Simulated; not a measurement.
## Au: equation of state with r2SCAN

The system is Au.

```
Au
1.0
    -1.65727    1.65727    1.65727
     1.65727   -1.65727    1.65727
     1.65727    1.65727   -1.65727
Au
1
Direct
  0.00000 0.00000 0.00000
```

This isn't the form of Au at room conditions, which is fcc.

```json
{"Program": "unnamed code", "Task": "equation of state", "Functional": "r2SCAN", "Potentials or basis": "all-electron LAPW, scalar-relativistic", "Basis error allowed": "0.001 eV/atom", "k mesh": "11 × 11 × 11", "Occupations": "fermi-dirac, width 0.05 eV", "Spin": "no spin polarisation"}
```

```yaml
Equilibrium_volume: 17.66 Å³/atom
Bulk_modulus: 149 GPa
Pressure_derivative_of_the_bulk_modulus: 5.6
```

Energy against volume, from the lowest point:
```csv
volume (Å³/atom),energy (meV/atom)
17.115,7.57
17.479,0.06
17.843,0.00
18.207,6.47
18.571,18.64
18.935,35.78
19.299,57.21
```

All runs of the series together: 67 s on 1 thread of Arm Neoverse V2, with other jobs on the host.

Spin-orbit coupling is left out, which matters for the levels of Au.
